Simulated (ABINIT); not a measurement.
# PdRh (R-3m) in ABINIT: band structure with PBEsol

Aim: the band structure of PdRh with PBEsol.

Program: ABINIT 10.8.3 (patched build). These are calculated values, not measurements. Logs are shortened: lines on timing, memory, paths and dates and some standing lists are left out, and cuts for length are marked. The log counts tension as positive stress, the text compression.

**1. Starting point**

Symmetry: R-3m, No. 166, trigonal system. The conventional cell has a = 2.758 Å, b = 2.758 Å, c = 13.486 Å, α = 90.00°, β = 90.00°, γ = 120.00°. Pd (site symmetry -3m) has 6 Rh at 2.75 Å and 6 Pd at 2.76 Å as nearest neighbours. Rh (site symmetry -3m) is surrounded by 6 Pd at 2.75 Å and 6 Rh at 2.76 Å.

The cell comes from a database or a generator and needn't be the stable form of this composition.

**2. Band structure, PBEsol**

run.abi reads:

```
# Datasets: ground state, then fixed potential
ndtset 2

# Pseudopotentials
pp_dirpath "./"
pseudos "Pd.GGA_PBE-JTH.xml, Rh.GGA_PBE-JTH.xml"

# Structure
acell 9.012141132 9.012141132 9.012141132
rprim
     0.2892030348     0.1669714500     0.9425933055
    -0.2892030348     0.1669714500     0.9425933055
     0.0000000000    -0.3339429000     0.9425933055
ntypat 2
znucl 46 45
natom 2
typat 1 2
xcart
     0.0000000000     0.0000000000     0.0000000000
     0.0000000000     0.0000000000    12.7421758485

# Plane-wave basis
ecut 22.0
pawecutdg 44.0
pawxcdev 0

# Exchange and correlation
ixc -116133

# Bands and occupations
occopt 3
tsmear 0.05 eV

# SCF cycle
nstep 100

# Output
iomode 3
prtwf 0
prteig 0
prtebands 0
prtden1 1

# Dataset 1
kptopt1 1
ngkpt1 11 11 11
nshiftk1 1
shiftk1 0.0 0.0 0.0
nband1 22
tolvrs1 1.0e-9

# Dataset 2: bands along G-L-B1
iscf2 -2
getden2 1
nband2 28
nbdbuf2 4
tolwfr2 1.0e-11
kptopt2 -2
ndivsm2 5
prteig2 1
kptbounds2
     0.0000000000     0.0000000000     0.0000000000
     0.5000000000     0.0000000000     0.0000000000
     0.5000000000     0.1875858380    -0.1875858380
```

Potentials or basis: JTH PAW PBE v2.0.

Run with:

```console
$ abinit run.abi > log 2>&1
```

run.abo:

```text
.Version 10.8.3 of ABINIT
 DATASET    1 : space group R-3 m (#166); Bravais hR (rhombohedral)
================================================================================
 Values of the parameters that define the memory need for DATASET  1.
     intxc =       0    ionmov =       0      iscf =      17    lmnmax =      18
     lnmax =       6     mgfft =      40  mpssoang =       3    mqgrid =    3001
     natom =       2  nloc_mem =       2    nspden =       1   nspinor =       1
    nsppol =       1      nsym =      12    n1xccc =       1    ntypat =       2
    occopt =       3   xclevel =       2
       mpw =        1020          nfft =       64000          nkpt =         146
 PAW method is used; the additional fine FFT grid is defined by:
   mgfftf=        54    nfftf =    157464
================================================================================
================================================================================

 DATASET    2 : space group R-3 m (#166); Bravais hR (rhombohedral)
================================================================================
 Values of the parameters that define the memory need for DATASET  2.
     intxc =       0    ionmov =       0      iscf =      -2    lmnmax =      18
     lnmax =       6     mgfft =      40  mpssoang =       3    mqgrid =    3001
     natom =       2  nloc_mem =       2    nspden =       1   nspinor =       1
    nsppol =       1      nsym =      12    n1xccc =       1    ntypat =       2
    occopt =       3   xclevel =       2
       mpw =        1015          nfft =       64000          nkpt =          14
 PAW method is used; the additional fine FFT grid is defined by:
   mgfftf=        54    nfftf =    157464
================================================================================
================================================================================

--------------------------------------------------------------------------------
------------- Echo of variables that govern the present computation ------------
--------------------------------------------------------------------------------
 -outvars: echo values of preprocessed input variables --------
            acell      9.0121411320E+00  9.0121411320E+00  9.0121411320E+00 Bohr
              amu      1.06420000E+02  1.02905500E+02
             ecut      2.20000000E+01 Hartree
           getden1          0
           getden2          1
             iscf1         17
             iscf2         -2
                       outvar_i_n : Printing only first  50 k-points.
              ixc     -116133
           jdtset        1    2
                       outvar_i_n : Printing only first  50 k-points.
           kptopt1          1
           kptopt2         -2
         kptrlatt       11    0    0      0   11    0      0    0   11
          kptrlen1     5.73394484E+01
          kptrlen2     3.00000000E+01
            natom           2
            nband1         22
            nband2         28
           nbdbuf1          0
           nbdbuf2          4
           ndtset           2
           ndivsm1          0
           ndivsm2          5
            ngfft          40      40      40
          ngfftdg          54      54      54
             nkpt1        146
             nkpt2         14
            nstep         100
             nsym          12
           ntypat           2
                       prtocc : prtvol=0, do not print more k-points.
           occopt           3
        pawecutdg      4.40000000E+01 Hartree
         pawxcdev           0
        prtebands           0
           prteig1          0
           prteig2          1
            prtwf           0
            rprim      2.8920303480E-01  1.6697145000E-01  9.4259330550E-01
                      -2.8920303480E-01  1.6697145000E-01  9.4259330550E-01
                       0.0000000000E+00 -3.3394290000E-01  9.4259330550E-01
           shiftk1     0.00000000E+00  0.00000000E+00  0.00000000E+00
           shiftk2     5.00000000E-01  5.00000000E-01  5.00000000E-01
          spgroup         166
           tolvrs1     1.00000000E-09
           tolvrs2     0.00000000E+00
           tolwfr1     0.00000000E+00
           tolwfr2     1.00000000E-11
           tsmear      1.83746611E-03 Hartree
            typat      1  2
           useylm           1
                       outvars : Printing only first  50 k-points.
           xangst      0.0000000000E+00  0.0000000000E+00  0.0000000000E+00
                       0.0000000000E+00  0.0000000000E+00  6.7428690720E+00
            xcart      0.0000000000E+00  0.0000000000E+00  0.0000000000E+00
[... 228 lines left out ...]
--- !DatasetInfo
iteration_state: {dtset: 2, }
dimensions: {natom: 2, nkpt: 14, mband: 28, nsppol: 1, nspinor: 1, nspden: 1, mpw: 1015, }
cutoff_energies: {ecut:  22.0, pawecutdg:  44.0, }
electrons: {nelect:   3.50000000E+01, charge:   0.00000000E+00, occopt:   3.00000000E+00, tsmear:   1.83746611E-03, }
meta: {optdriver: 0, ionmov: 0, optcell: 0, iscf: -2, paral_kgb: 0, }
...

 mkfilename : getden/=0, take file _DEN from output of DATASET   1.

 Real(R)+Recip(G) space primitive vectors, cartesian coordinates (Bohr,Bohr^-1):
 R(1)=  2.6063386  1.5047703  8.4947839  G(1)=  0.1918400  0.1107589  0.0392398
 R(2)= -2.6063386  1.5047703  8.4947839  G(2)= -0.1918400  0.1107589  0.0392398
 R(3)=  0.0000000 -3.0095405  8.4947839  G(3)=  0.0000000 -0.2215178  0.0392398
 Unit cell volume ucvol=  1.9989624E+02 bohr^3
 Angles (23,13,12)=  3.36204978E+01  3.36204978E+01  3.36204978E+01 degrees

 Coarse grid specifications (used for wave-functions):

 getcut: wavevector=  0.0000  0.0000  0.0000  ngfft=  40  40  40
         ecut(hartree)=     22.000   => boxcut(ratio)=   2.10352

 Fine grid specifications (used for densities):

 getcut: wavevector=  0.0000  0.0000  0.0000  ngfft=  54  54  54
         ecut(hartree)=     44.000   => boxcut(ratio)=   2.00811
--------------------------------------------------------------------------------

================================================================================
 Non-SCF case, kpt    1 (  0.00000  0.00000  0.00000), residuals and eigenvalues=
  7.49E-12  6.52E-12  6.45E-12  6.27E-12  8.79E-12  8.69E-12  8.24E-12  6.41E-12
  7.51E-12  8.28E-12  3.63E-12  7.18E-12  7.92E-12  5.24E-12  6.29E-12  8.03E-12
  7.77E-12  5.37E-12  9.29E-12  9.46E-12  7.27E-12  6.17E-12  8.55E-12  6.83E-12
  1.69E-11  5.19E-10  1.06E-09  3.94E-10
 -2.6183E+00 -2.3987E+00 -1.3628E+00 -1.3517E+00 -1.3517E+00 -1.2159E+00
 -1.2115E+00 -1.2115E+00  2.0821E-01  2.7926E-01  3.7042E-01  3.7042E-01
  3.7754E-01  3.7935E-01  3.7935E-01  4.3980E-01  4.3980E-01  4.9256E-01
  4.9256E-01  5.1124E-01  7.5756E-01  1.0607E+00  1.0872E+00  1.2369E+00
  1.2369E+00  1.2658E+00  1.2658E+00  1.2673E+00
 Non-SCF case, kpt    2 (  0.06250  0.00000  0.00000), residuals and eigenvalues=
[... 115 lines left out ...]
 -1.2216E+00 -1.2140E+00  3.2437E-01  3.2496E-01  3.4213E-01  3.4490E-01
  3.6163E-01  3.7527E-01  4.3102E-01  4.3448E-01  4.7166E-01  4.8211E-01
  6.9471E-01  6.9829E-01  8.0999E-01  8.2137E-01  9.0512E-01  9.0736E-01
  1.0558E+00  1.0617E+00  1.2695E+00  1.2782E+00
 Non-SCF case, kpt   14 (  0.50000  0.18759 -0.18759), residuals and eigenvalues=
  6.06E-12  7.19E-12  6.34E-12  5.02E-12  8.75E-12  5.70E-12  6.49E-12  9.16E-12
  5.58E-12  5.65E-12  9.13E-12  8.02E-12  5.22E-12  7.25E-12  6.37E-12  7.28E-12
  9.04E-12  8.05E-12  7.92E-12  5.83E-12  6.29E-12  5.94E-12  8.50E-12  7.65E-12
  7.95E-12  9.21E-12  2.58E-11  1.09E-10
 -2.6168E+00 -2.3965E+00 -1.3608E+00 -1.3603E+00 -1.3588E+00 -1.2233E+00
 -1.2215E+00 -1.2140E+00  3.1350E-01  3.1579E-01  3.3942E-01  3.3950E-01
  3.7655E-01  3.9198E-01  4.2844E-01  4.3380E-01  4.7498E-01  4.8907E-01
  7.0875E-01  7.1722E-01  7.5769E-01  7.6278E-01  9.4302E-01  9.4533E-01
  1.0746E+00  1.0774E+00  1.2289E+00  1.2341E+00

--- !ResultsGS
iteration_state: {dtset: 2, }
comment   : Summary of ground state results
lattice_vectors:
- [  2.6063386,   1.5047703,   8.4947839, ]
- [ -2.6063386,   1.5047703,   8.4947839, ]
- [  0.0000000,  -3.0095405,   8.4947839, ]
lattice_lengths: [   9.01214,    9.01214,    9.01214, ]
lattice_angles: [ 33.620,  33.620,  33.620, ] # degrees, (23, 13, 12)
lattice_volume:   1.9989624E+02
convergence: {deltae:  0.000E+00, res2:  0.000E+00, residm:  9.985E-12, diffor:  0.000E+00, }
etotal    :  -2.40193143E+02
entropy   :   0.00000000E+00
fermie    :   4.82547333E-01
cartesian_stress_tensor: null
pressure_GPa: null
xred      :
- [  0.0000E+00,   0.0000E+00,   0.0000E+00, Pd]
- [  5.0000E-01,   5.0000E-01,   5.0000E-01, Rh]
cartesian_forces: null
force_length_stats: {min: null, max: null, mean: null, }
...

 Integrated electronic density in atomic spheres:
 ------------------------------------------------
 Atom  Sphere_radius  Integrated_density
    1        2.51165         16.93278570
    2        2.21251         14.78260282

================================================================================

 ----iterations are completed or convergence reached----

 Mean square residual over all n,k,spin=   72.980E-13; max=  99.851E-13
 reduced coordinates (array xred) for    2 atoms
       0.000000000000      0.000000000000      0.000000000000
       0.500000000000      0.500000000000      0.500000000000

 cartesian coordinates (angstrom) at end:
    1      0.00000000000000     0.00000000000000     0.00000000000000
    2      0.00000000000000     0.00000000000000     6.74286907196435
 length scales=  9.012141132000  9.012141132000  9.012141132000 bohr
              =  4.769019705261  4.769019705261  4.769019705261 angstroms
 Eigenvalues (hartree) for nkpt=  14  k points:
 kpt#   1, nband= 28, wtk=  1.00000, kpt=  0.0000  0.0000  0.0000 (reduced coord)
  -2.61830   -2.39867   -1.36281   -1.35166   -1.35166   -1.21589   -1.21147   -1.21147
   0.20821    0.27926    0.37042    0.37042    0.37754    0.37935    0.37935    0.43980
   0.43980    0.49256    0.49256    0.51124    0.75756    1.06071    1.08717    1.23692
   1.23692    1.26585    1.26585    1.26727
 kpt#   2, nband= 28, wtk=  1.00000, kpt=  0.0625  0.0000  0.0000 (reduced coord)
  -2.61825   -2.39860   -1.36273   -1.35209   -1.35176   -1.21583   -1.21208   -1.21162
   0.21310    0.28296    0.36802    0.37314    0.37628    0.37955    0.38165    0.43671
   0.44061    0.46412    0.49113    0.54452    0.75795    1.06574    1.09268    1.21309
   1.23153    1.24117    1.26604    1.27179
 kpt#   3, nband= 28, wtk=  1.00000, kpt=  0.1250  0.0000  0.0000 (reduced coord)
  -2.61811   -2.39838   -1.36252   -1.35333   -1.35206   -1.21566   -1.21383   -1.21204
   0.22727    0.29333    0.36141    0.36834    0.38059    0.38507    0.38834    0.42500
   0.43787    0.44352    0.48709    0.58781    0.76046    1.07040    1.10697    1.16725
   1.19256    1.21569    1.26447    1.28237
 kpt#   4, nband= 28, wtk=  1.00000, kpt=  0.1875  0.0000  0.0000 (reduced coord)
  -2.61790   -2.39806   -1.36221   -1.35517   -1.35252   -1.21643   -1.21542   -1.21267
[... 39 lines left out ...]
  -2.61688   -2.39651   -1.36127   -1.36078   -1.35744   -1.22497   -1.21945   -1.21410
   0.32997    0.33449    0.34169    0.34955    0.35111    0.35771    0.42969    0.44094
   0.47444    0.47710    0.66743    0.67323    0.85328    0.86555    0.90065    0.90720
   1.03605    1.04918    1.31248    1.31901
 kpt#  13, nband= 28, wtk=  1.00000, kpt=  0.5000  0.1501 -0.1501 (reduced coord)
  -2.61684   -2.39645   -1.36076   -1.36014   -1.35903   -1.22337   -1.22161   -1.21400
   0.32437    0.32496    0.34213    0.34490    0.36163    0.37527    0.43102    0.43448
   0.47166    0.48211    0.69471    0.69829    0.80999    0.82137    0.90512    0.90736
   1.05578    1.06169    1.26946    1.27819
 kpt#  14, nband= 28, wtk=  1.00000, kpt=  0.5000  0.1876 -0.1876 (reduced coord)
  -2.61685   -2.39646   -1.36079   -1.36030   -1.35884   -1.22334   -1.22154   -1.21397
   0.31350    0.31579    0.33942    0.33950    0.37655    0.39198    0.42844    0.43380
   0.47498    0.48907    0.70875    0.71722    0.75769    0.76278    0.94302    0.94533
   1.07458    1.07740    1.22886    1.23413

== END DATASET(S) ==============================================================
================================================================================

 -outvars: echo values of variables after computation  --------
            acell      9.0121411320E+00  9.0121411320E+00  9.0121411320E+00 Bohr
           etotal1    -2.4019314318E+02
            fcart1    -0.0000000000E+00 -0.0000000000E+00 -0.0000000000E+00
                      -0.0000000000E+00 -0.0000000000E+00 -0.0000000000E+00
            rprim      2.8920303480E-01  1.6697145000E-01  9.4259330550E-01
                      -2.8920303480E-01  1.6697145000E-01  9.4259330550E-01
                       0.0000000000E+00 -3.3394290000E-01  9.4259330550E-01
           strten1     4.1222052921E-04  4.1222052367E-04  3.7647011937E-04
                       0.0000000000E+00  0.0000000000E+00  0.0000000000E+00
           xangst      0.0000000000E+00  0.0000000000E+00  0.0000000000E+00
                       0.0000000000E+00  0.0000000000E+00  6.7428690720E+00
             xred      0.0000000000E+00  0.0000000000E+00  0.0000000000E+00
                       5.0000000000E-01  5.0000000000E-01  5.0000000000E-01
 Calculation completed.
```

Run time: 4.4 min. Hardware: 1 thread of AMD EPYC 9R45 (Zen 5), shared host; peak memory 0.27 GiB.

Results:

```yaml
Free_energy: -6535.9884 eV
Pressure: -11.8 GPa
Band_gap_on_the_k_mesh: none (metal or under the smearing width)
Valence_electrons_inside_the_program's_atomic_spheres: Pd 16.93; Rh 14.78
```

Stress tensor (GPa, compression positive):
```
-12.13   0.00   0.00
  0.00 -12.13   0.00
  0.00   0.00 -11.08
```

Levels at the corners of the path, in eV from the Fermi level:
| point | band 15 | band 16 | band 17 | band 18 | band 19 | band 20 |
| --- | --- | --- | --- | --- | --- | --- |
| Γ | -2.81 | -1.16 | -1.16 | 0.27 | 0.27 | 0.78 |
| L | -1.95 | -1.17 | -0.19 | 0.72 | 3.45 | 4.02 |
| B1 | -1.47 | -1.33 | -0.21 | 0.18 | 6.16 | 6.39 |

Caveat: the PAW data sets were made with another functional, which shifts forces and pressure a little.
